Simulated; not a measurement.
**TiSi (Cmmm)**

Method: DFT PBE, scalar-relativistic, plane waves, PAW.

Cutoff 420 eV; k points 10×6×10 on the computed 8-atom cell (Γ-centred); Gaussian smearing, width 0.10 eV; no spin polarisation.

The structure is relaxed at this level of theory with its symmetry kept. Whether it is the stable form of this composition wasn't checked.

```
Ti Si
1.0
     3.62967    0.00000    0.00000
     0.00000    7.62773    0.00000
     0.00000    0.00000    4.22372
Ti Si
4 4
Direct
  0.00000 0.50000 0.05075
  0.50000 0.50000 0.55075
  0.50000 0.00000 0.55075
  0.00000 0.00000 0.05075
  0.00000 0.75000 0.55075
  0.00000 0.25000 0.55075
  0.50000 0.25000 0.05075
  0.50000 0.75000 0.05075
```

| Property | Result |
| --- | --- |
| Space group | Cmmm (No. 65) |
| Volume per atom | 14.62 Å³ |
| Formation energy from the elements' standard states (uncorrected) | -0.532 eV/atom |
| Kohn–Sham band gap | none (metal) |
| Density of states at the Fermi level | 4.51 states/eV per cell |
| Löwdin character within 0.5 eV of the Fermi level | Ti 3d 75 %, Si 3p 12 %, unprojected 6 % |
| Bulk modulus | 126 GPa |
| Its pressure derivative | 4.5 |
| Bader charges (e) | Ti (4 in the cell) 0.97, Si (4 in the cell) -0.97 |

Cost: 11 of the runs behind this (inputs of 2 to 8 atoms) took 1.4 s to 8.4 min of wall time each (median 26 s), on 1 to 4 threads of AMD EPYC 9R45 (Zen 5) or Intel Xeon Platinum 8259CL (Skylake/Cascade Lake), where recorded. Some hosts were shared, and the program was a development build.
